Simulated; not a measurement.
AlNi:

```
Ni Al
1.0
     2.88100    0.00000    0.00000
     0.00000    2.88100    0.00000
     0.00000    0.00000    2.88100
Ni Al
1 1
Cartesian
  1.4405 1.4405 1.4405
  0.0000 0.0000 0.0000
```

Base run:

| Quantity | Value |
| --- | --- |
| Program | unnamed code |
| Functional | LDA |
| Potentials or basis | all-electron LAPW, scalar-relativistic |
| Cutoff | 256 eV (chosen from the basis error) |
| Basis error allowed | 0.001 eV/atom |
| k mesh | 9 × 9 × 9 |
| Occupations | fermi-dirac, width 0.05 eV |
| Spin | collinear spin, ferromagnetic start |
| Starting moments | [1.0, 0.0] μB |

Its results: pressure -8.7 GPa; net moment 0.00 μB per cell.

Question: After a change of settings the same cell gave: pressure 1.9 GPa; net moment 0.00 μB per cell. Which change was it?
A. functional from LDA to r2SCAN
B. functional from LDA to PBEsol
C. functional from LDA to PBE

Answer: C.

PBE binds less tightly than LDA, so the same cell stands under more pressure.

Caveats: the starting moments weren't kept.

Wall time of the runs with 2 atoms in the input: LDA band structure, 9.4 s; PBEsol band structure, 9.8 s; PBE band structure, 9.8 s; r2SCAN band structure, 18 s. They ran on 2 threads of Arm Neoverse V2. Each time covers all that its run computed. The hosts were shared with other jobs. The program was a development build.
